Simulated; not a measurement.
BaSn2, DFT, LDA, PAW with the program's default frozen-core files, scalar-relativistic, run on 1 thread of Arm Neoverse V2 on a shared host.

The cell comes from COD entry 8102994, which wasn't checked; take it as a given geometry. The listed cell was then made from it by scaling, straining or moving an atom.

Command: `dft run input.yaml --threads 1 --pin off --max-ram 4096MiB --backend cpu --events-out ev --progress --plain --runs-dir out`

```yaml
crystal:
  lattice:
    - [4.6519999227, 0.0465199992, 0.0465199992]
    - [-2.2857124603, 4.0054901119, 0.0170275015]
    - [0.05546, 0.05546, 5.546]
  atoms:
    - { symbol: Ba, position: [0.0, 0.0, 0.5] }
    - { symbol: Sn, position: [0.6666666667, 0.3333333333, 0.89694] }
    - { symbol: Sn, position: [0.3333333333, 0.6666666667, 0.10306] }
kpoints:
  mp_grid: { grid: [8, 8, 6] }
scf:
  occupations: { method: fermi_dirac, width: 0.08 }
hamiltonian:
  xc: lda
  pseudopotentials: { kind: paw }
output:
  forces: true
  stress: true
  eigenvalues: true
  efg: { contact_densities: true }
```

**Question.** How large is the problem that the program sets up?

**Answer.** 196 irreducible k-points, 2025 plane waves at Γ, 23 bands.

**Question.** About how long does it take, and how much memory does it use?

**Answer.** 31 s of wall time for 7 SCF iterations, with a peak of 0.64 GiB. Times on shared machines scatter by tens of per cent.

**Question.** And the same cell and mesh by all-electron PAW (datasets made for this crystal), asked for forces, stress, eigenvalues, efg, on the same hardware?

**Answer.** 57 s, peak memory 1.1 GiB.
